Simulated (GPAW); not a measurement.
CrTe2:

```
Te Cr
1.0
     3.86326    0.00000    0.00000
    -1.93163    3.34568    0.00000
     0.00000    0.00000    6.19955
Te Cr
2 1
Direct
  0.66667 0.33333 0.74788
  0.33333 0.66667 0.25212
  0.00000 0.00000 0.50000
```

The cell is a database's computed one.

Base run:

| Property | Result |
| --- | --- |
| Program | GPAW 26.7.0 |
| Functional | PBEsol |
| Potentials or basis | PAW data sets generated in the run's folder for this functional |
| Cutoff | 450 eV |
| Basis | pw |
| k mesh | 7 × 7 × 4 |
| Occupations | fermi-dirac, width 0.05 eV |
| Spin | collinear spin, ferromagnetic start |
| Starting moments | [0.0, 0.0, 4.0] μB |

Its results: band gap on the k mesh none (metal or under the smearing width); pressure -4.2 GPa; net moment 2.52 μB per cell; site moments Te -0.14; Cr +2.64 μB; largest force 0.203 eV/Å.

Task: The run is repeated on the same cell with these changes: functional from PBEsol to LDA; potentials or basis from PAW data sets generated in the run's folder for this functional to the program's PAW data sets (release 1.2.1) made for this functional. What comes out?

Result: Band gap on the k mesh none (metal or under the smearing width); pressure -6.6 GPa; net moment 2.48 μB per cell; site moments Te -0.12; Cr +2.56 μB; largest force 0.444 eV/Å.

Caveats: the cutoff is short for stress and forces, so pressures can be off by a GPa or more; a cell with one magnetic atom can't hold antiferromagnetic order, which such compounds often take; this functional lacks dispersion, which binds the layers, so the pressure and a relaxed spacing across them are unreliable (some runs).

Wall time of the runs with 3 atoms in the input: LDA single point, 38 s; PBEsol single point, 41 s. They ran on one thread of Arm Neoverse V1. This isn't a like-for-like benchmark. The hosts were shared with other jobs.
